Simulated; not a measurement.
# CuO (Tenorite): single point with PBE

CuO (Tenorite):

```
CELL_PARAMETERS angstrom
2.34465 -1.71340 0.00000
2.34465 1.71340 0.00000
-0.86055 0.00000 5.05944
ATOMIC_POSITIONS crystal
Cu 0.50570 0.99000 0.49524
Cu 0.01154 0.50101 0.99728
O 0.40012 0.57752 0.76099
O 0.57635 0.41408 0.25814
```

The cell isn't the ideal one: atoms moved at random, drawn with an rms of 0.05 Å.

* Program: an electronic-structure code
* Task: single point
* Functional: PBE
* Potentials or basis: built-in PAW
* Cutoff: 420 eV (not typed: the program's choice for these potentials)
* k mesh: 10 × 10 × 5
* Occupations: fermi-dirac, width 0.05 eV
* Spin: no spin polarisation

```yaml
Pressure: 6.5 GPa
Largest_force: 1.579 eV/Å
Band_gap_on_the_k_mesh: none (metal or under the smearing width)
```

Forces in eV/Å, atoms in the order of the input:
```
Cu  -0.212  0.228  0.877
Cu  -1.119  0.520  0.811
O    0.907 -0.753 -1.052
O    0.424  0.004 -0.636
```

Stress tensor (GPa, compression positive):
```
 6.98 -0.01 -2.76
-0.01  6.85  0.74
-2.76  0.74  5.76
```

Levels at points of the mesh, in eV from the Fermi level:
| k point | band 21 | band 22 | band 23 | band 24 | band 25 | band 26 | band 27 | band 28 | band 29 | band 30 |
| --- | --- | --- | --- | --- | --- | --- | --- | --- | --- | --- |
| (0.00, 0.00, 0.00) | -2.29 | -2.17 | -2.06 | -1.63 | 0.21 | 0.92 | 1.68 | 6.01 | 8.11 | 13.27 |
| (0.00, -0.50, 0.00) | -2.02 | -1.58 | -1.48 | -1.35 | -0.11 | 0.36 | 4.87 | 6.27 | 6.88 | 11.06 |
| (-0.50, 0.00, 0.00) | -2.09 | -1.57 | -1.48 | -1.37 | 0.00 | 0.27 | 4.92 | 6.28 | 6.91 | 10.95 |
| (-0.50, -0.50, 0.00) | -2.13 | -2.08 | -1.67 | -1.21 | -0.65 | 1.01 | 3.38 | 6.95 | 8.55 | 9.91 |

Wall time 12 s on 2 threads of AMD EPYC 7R43 64-Core Processor (Zen 3), with other jobs on the host, peak memory 0.5 GiB.

Caveat: the pressure holds a Pulay correction of +0.7 GPa for the finite cutoff; the run has no spin polarisation; semilocal functionals often make such compounds metallic where correlation or magnetic order opens a gap, which also shifts bond lengths.
